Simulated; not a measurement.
Input and command of a plane-wave DFT calculation:

```yaml
crystal:
  lattice:
    - [2.4742798761, 1.4285261525, 4.7386527503]
    - [-2.4742798761, 1.4285261525, 4.7386527503]
    - [0.0, -2.8570523051, 4.7386527502]
  atoms:
    - { symbol: Li, position: [0.3566782554, 0.3566782554, 0.3566782554] }
    - { symbol: Li, position: [0.6433217446, 0.6433217446, 0.6433217446] }
    - { symbol: Nb, position: [0.1437774303, 0.1437774303, 0.1437774303] }
    - { symbol: Nb, position: [0.8562225697, 0.8562225697, 0.8562225697] }
    - { symbol: O, position: [0.5616877587, 0.9560357502, 0.2155917225] }
    - { symbol: O, position: [0.2155917225, 0.5616877587, 0.9560357502] }
    - { symbol: O, position: [0.9560357502, 0.2155917225, 0.5616877587] }
    - { symbol: O, position: [0.4383122413, 0.0439642498, 0.7844082775] }
    - { symbol: O, position: [0.7844082775, 0.4383122413, 0.0439642498] }
    - { symbol: O, position: [0.0439642498, 0.7844082775, 0.4383122413] }
basis:
  ecutwfc: 500
kpoints:
  mp_grid: { grid: [6, 6, 6] }
hamiltonian:
  xc: r2scan
scf:
  occupations: { method: gaussian, width: 0.05 }
output:
  forces: true
  stress: true
  eigenvalues: true
```

```bash
dft run input.yaml --threads 2 --pin off --max-ram 5120MiB --backend cpu --events-out ev --progress --plain --runs-dir out
```

Processor: AMD EPYC 7R43 64-Core Processor (Zen 3), 2 threads, on a host shared with other jobs.

Task: Estimate time, memory and problem size.

Result: About 7.5 s on 2 threads of AMD EPYC 7R43 64-Core Processor (Zen 3), on a shared host, peak memory 0.93 GiB. It solves 44 bands at 40 k points (the mesh reduced by symmetry) with about 2513 plane waves, in 7 SCF iterations.
